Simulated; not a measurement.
# CuI2 (P1): convergence with ecutrho ratio

Aim: find how far ecutrho ratio must go before the results for CuI2 settle, at PBE. This setting moves, with any that are tied to it; all else stays.

Program: an electronic-structure code. These are calculated values, not measurements. Logs are shortened: lines on timing, memory, paths and dates and some standing lists are left out, and cuts for length are marked.

## (1) The cell of the first run

The typed cell holds 3 atoms: a = 5.200 Å, b = 5.200 Å, c = 4.544 Å, α = 90.00°, β = 90.00°, γ = 90.00°.

The cell comes from a database or a generator and needn't be the stable form of this composition.

The cell isn't the ideal one: atoms moved at random, drawn with an rms of 0.05 Å.

## (2) With ecutrho ratio 4

Input file input.yaml:

```yaml
crystal:
  lattice:
    - [5.200384, 0.0, 0.0]
    - [0.0, 5.200384, 0.0]
    - [0.0, 0.0, 4.54417]
  atoms:
    - { symbol: I, position: [0.49915, 0.006497, 0.004736] }
    - { symbol: I, position: [0.009959, 0.508447, -0.001929] }
    - { symbol: Cu, position: [-0.002186, -0.004418, 0.002867] }
hamiltonian:
  xc: pbe
  pseudopotentials: { kind: nc }
kpoints:
  mp_grid: { grid: [4, 4, 4] }
scf:
  occupations: { method: fermi_dirac, width: 0.1 }
output:
  forces: true
  stress: true
  eigenvalues: true
basis:
  ecutrho_ratio: 4
```

Potentials or basis: NC.

Launch:

```sh
$ dft run input.yaml --threads 2 --pin off --max-ram 5632MiB --backend cpu --events-out ev --progress --plain --runs-dir out
```

The log of the run:

```text
Warning: RAYON_NUM_THREADS=2 ignored (pool sized by the plan → 2); use --threads N
Engine: dft, aarch64-unknown-linux-gnu
Pseudopotentials: kind: nc
Pseudopotential: I, nc, valence charge 7, recommended cutoff 952.398519 eV (normal), I.nc.paw
Pseudopotential: Cu, nc, valence charge 19, recommended cutoff 1251.723767 eV (normal), Cu.nc.paw
Functional definition: PBE
  parameter kappa = 0.804
  parameter beta = 0.06672455060314922
  exchange = pbe_x(kappa = kappa, mu = beta*pi^2/3)
  correlation = pbe_c(beta = beta)
Crystal: 3 atoms, lattice volume = 122.893 Å³
Basis set: ecut = 1251.723767 eV, 12271 PW (Γ), exchange–correlation on 128×128×108 points (8 copies of the dense FFT grid, shifted against one another)
Bands: 21, of which v1, the nominal top of the filled ones, is band 17 counted from 1 (16 counted from 0)
Symmetry: 1 space group operations
Space group: P1 (ITA 1), of the structure as read, at distance tolerance 5.0e-5 Å
k-points: 36 of 64 (time reversal used)
Non-local potential: I, projectors of the file, l = 0: 2, l = 1: 2, l = 2: 2, l = 3: 2
Non-local potential: Cu, projectors of the file, l = 0: 2, l = 1: 2, l = 2: 2, l = 3: 1
Initial density: superposition of atomic densities (chi_scale 0.1, normalization cell, long waves kept (reshape's long-wave potential 0.01 eV rms))
Initial wavefunctions: pseudopotential atomic-orbital guess
Functional: x = pbe(κ = 0.804, μ = 0.2195149727645171), c = pbe(β = 0.06672455060314922)
SCF iter   1: F=—  HF=-5867.552181 eV  |F-HF|=—  |Δ(HF+E_count)|=         —  Δρ=4.26e-2  dr2=1.99e0  ethr=3.10e-3  ⟨swp⟩=6.4  Hψ=3994  notcnv=0
preconditioner: auto → LDOS  [metal: Δε(μ)=0.041 eV  Ē_g=8.944 eV  σ=0.100 eV  W_gap=0.10  n_scr=18 (ndim 8)  ℏωp=16.7 eV  f_vac=0.181  D(μ)=1.94/eV (n_scr^D=6)  β→1.0]
SCF iter   2: F=—  HF=-5867.465930 eV  |F-HF|=—  |Δ(HF+E_count)|=   8.63e-2  Δρ=4.93e-2  dr2=2.30e0  ethr=3.10e-3  ⟨swp⟩=3.0  Hψ=2009  notcnv=0
SCF iter   3: F=—  HF=-5867.175505 eV  |F-HF|=—  |Δ(HF+E_count)|=   2.90e-1  Δρ=4.00e-3  dr2=1.40e-2  ethr=3.10e-3  ⟨swp⟩=2.9  Hψ=1558  notcnv=0
SCF iter   4: F=—  HF=-5867.174163 eV  |F-HF|=—  |Δ(HF+E_count)|=   1.34e-3  Δρ=1.53e-3  dr2=1.66e-3  ethr=4.25e-5  ⟨swp⟩=2.1  Hψ=1560  notcnv=0
SCF iter   5: F=—  HF=-5867.174022 eV  |F-HF|=—  |Δ(HF+E_count)|=   1.41e-4  Δρ=6.31e-4  dr2=3.26e-4  ethr=5.02e-6  ⟨swp⟩=1.2  Hψ=785  notcnv=0
SCF iter   6: F=—  HF=-5867.173976 eV  |F-HF|=—  |Δ(HF+E_count)|=   4.64e-5  Δρ=1.26e-4  dr2=1.28e-5  ethr=9.87e-7  ⟨swp⟩=2.4  Hψ=1089  notcnv=0
SCF iter   7: F=—  HF=-5867.174242 eV  |F-HF|=—  |Δ(HF+E_count)|=   2.66e-4  Δρ=1.41e-5  dr2=1.57e-7  ethr=3.89e-8  ⟨swp⟩=2.4  Hψ=1217  notcnv=0
SCF iter   8: F=-5867.174242 eV  HF=-5867.174242 eV  |F-HF|=4.22e-10  |Δ(HF+E_count)|=   2.26e-8  Δρ=2.95e-6  dr2=3.83e-9  ethr=3.03e-10  ⟨swp⟩=6.9  Hψ=3757  notcnv=0
SCF 1 converged in 8 iterations: F = -5867.174242 eV  dr2 = 3.83e-9
SCF converged after 8 iterations
Free energy (F): -5867.174242 eV
Harris-Foulkes:  -5867.174242 eV  (|F-HF|=4.22e-10)
Internal energy: -5867.100259 eV  (E = F + TS)
E sigma→0 (E₀):  -5867.137251 eV
Entropy (-TS):   -0.073983 eV (-24.661 meV/atom)
Fermi energy:    2.670404 eV
--- Per-component energies (eV) ---
  E_band       = -648.996294
  E_kinetic    = 2552.836956
  E_local      = -7666.202255  (includes V_loc(G=0)·N_el)
  E_nonlocal   = -815.469935
  E_hartree    = 3054.895301
  E_xc         = -850.992677
  E_vxc        = -829.952013  (∫ρ·V_xc dr)
  E_ewald      = -2142.167650
  E_smearing   = -0.073983  (= −TS)
  E_closure    = 0.000000  (closes the sum)
  Σ components = -5867.174242   (vs F -5867.174242, Δ=0.00e0)
--- Forces (eV/Å), atoms counted from 1 ---
  atom   1  I      0.00484515     0.08186792     0.00271693
  atom   2  I      0.03840411    -0.40187541    -0.00797816
  atom   3  Cu    -0.04324926     0.32000544     0.00526049
  max |Σ_I F_I| component: 2.05e-6 eV/Å
--- Stress (GPa, compression-positive) ---
        0.965131      -0.026633      -0.001012
       -0.026633       1.174342       0.012520
       -0.001012       0.012520       0.529978
  P = ⅓ Tr σ = 0.8898 GPa (8.898 kbar)
--- Band table (eV; the first three rows and the last of 36) ---
  k-point 0: bands = ["-109.3600", "-66.8634", "-66.8601", "-66.5250", "-10.2221", "-9.0000", "-1.1572", "-1.1463", "0.1706", "0.3701", "0.5195", "0.5368", "0.6322", "0.8854", "2.1081", "2.1236", "2.1777", "3.3902", "7.1288", "9.0332", "9.6154"]
  k-point 1: bands = ["-109.3600", "-66.8634", "-66.8601", "-66.5250", "-10.1814", "-8.9680", "-1.1023", "-1.0908", "0.1730", "0.2030", "0.3761", "0.5199", "0.5229", "0.7187", "1.7676", "2.1502", "2.1645", "3.6176", "8.1594", "9.0190", "9.7599"]
  k-point 2: bands = ["-109.3600", "-66.8634", "-66.8601", "-66.5250", "-10.1396", "-8.9355", "-1.0449", "-1.0329", "-0.2558", "0.1755", "0.3806", "0.4981", "0.5067", "0.7254", "1.4083", "2.1932", "2.2065", "3.8660", "8.2017", "9.0374", "9.0507"]
  k-point 35: bands = ["-109.3600", "-66.8633", "-66.8600", "-66.5250", "-9.4315", "-9.4240", "-3.1566", "-1.1810", "-1.1750", "-0.1395", "-0.1305", "0.8964", "1.0245", "1.5169", "1.5188", "3.1733", "4.0685", "5.1272", "7.6633", "8.7760", "8.7927"]
```

Wall time 15 s (2 threads of Arm Neoverse V2, shared host); peak memory 0.67 GiB.

What came out:

```
Free energy            : -5867.1742 eV
Pressure               : 0.9 GPa
Largest force          : 0.404 eV/Å
Band gap on the k mesh : none (metal or under the smearing width)
```

## (3) With ecutrho ratio 5

Changes to input.yaml since step 2:

```diff
@@ -21,2 +21,2 @@
 basis:
-  ecutrho_ratio: 4
+  ecutrho_ratio: 5
```

Potentials or basis: NC.

Launch:

```sh
$ dft run input.yaml --threads 2 --pin off --max-ram 5632MiB --backend cpu --events-out ev --progress --plain --runs-dir out
```

It took 15 s on 2 threads of Arm Neoverse V2, shared host; peak memory 0.73 GiB.

What came out:

```yaml
Free_energy: -5867.1742 eV
Pressure: 0.9 GPa
Largest_force: 0.404 eV/Å
Band_gap_on_the_k_mesh: none (metal or under the smearing width)
```

## (4) With ecutrho ratio 6

Changes to input.yaml since step 3:

```diff
@@ -21,2 +21,2 @@
 basis:
-  ecutrho_ratio: 5
+  ecutrho_ratio: 6
```

Launch:

```sh
$ dft run input.yaml --threads 2 --pin off --max-ram 5632MiB --backend cpu --events-out ev --progress --plain --runs-dir out
```

It took 16 s on 2 threads of Arm Neoverse V2, shared host; peak memory 0.82 GiB.

What came out:

```yaml
Free_energy: -5867.1742 eV
Pressure: 0.9 GPa
Largest_force: 0.404 eV/Å
Band_gap_on_the_k_mesh: none (metal or under the smearing width)
```

## (5) With ecutrho ratio 8

Changes to input.yaml since step 4:

```diff
@@ -21,2 +21,2 @@
 basis:
-  ecutrho_ratio: 6
+  ecutrho_ratio: 8
```

Launch:

```sh
$ dft run input.yaml --threads 2 --pin off --max-ram 5632MiB --backend cpu --events-out ev --progress --plain --runs-dir out
```

It took 16 s on 2 threads of Arm Neoverse V2, shared host; peak memory 0.94 GiB.

Results (log left out):

```
Free energy            : -5867.1742 eV
Pressure               : 0.9 GPa
Largest force          : 0.404 eV/Å
Band gap on the k mesh : none (metal or under the smearing width)
```

## (6) With ecutrho ratio 10

Changes to input.yaml since step 5:

```diff
@@ -21,2 +21,2 @@
 basis:
-  ecutrho_ratio: 8
+  ecutrho_ratio: 10
```

Potentials or basis: NC.

Launch:

```sh
$ dft run input.yaml --threads 2 --pin off --max-ram 5632MiB --backend cpu --events-out ev --progress --plain --runs-dir out
```

Run time: 16 s. Hardware: 2 threads of Arm Neoverse V2, shared host; peak memory 1.1 GiB.

The run converged. Its results:

```yaml
Free_energy: -5867.1742 eV
Pressure: 0.9 GPa
Largest_force: 0.404 eV/Å
Band_gap_on_the_k_mesh: none (metal or under the smearing width)
```

## (7) With ecutrho ratio 12

Changes to input.yaml since step 6:

```diff
@@ -21,2 +21,2 @@
 basis:
-  ecutrho_ratio: 10
+  ecutrho_ratio: 12
```

Launch:

```sh
$ dft run input.yaml --threads 2 --pin off --max-ram 5632MiB --backend cpu --events-out ev --progress --plain --runs-dir out
```

It took 17 s on 2 threads of Arm Neoverse V2, shared host; peak memory 1.4 GiB.

Results (log left out):

| Quantity | Value |
| --- | --- |
| Free energy | -5867.1742 eV |
| Pressure | 0.9 GPa |
| Largest force | 0.404 eV/Å |
| Band gap on the k mesh | none (metal or under the smearing width) |

## (8) Result

```csv
ecutrho ratio,"energy less the tightest run, at zero smearing (meV/atom)",SCF cycles,CPU time (s),peak memory (GiB)
4,0.00,8,30,0.67
5,0.00,8,30,0.73
6,0.00,8,31,0.82
8,0.00,8,31,0.94
10,0.00,8,32,1.1
12,0.00,8,34,1.4
```

Against the tightest run, the energy stays within 1 meV/atom from 4 on. The tightest run that finished is the yardstick and may itself not be fully converged.

Caveats: an odd number of electrons without spin polarisation forces a metal; a magnetic or distorted state may lie lower; the run has no spin polarisation; semilocal functionals often make such compounds metallic where correlation or magnetic order opens a gap, which also shifts bond lengths.
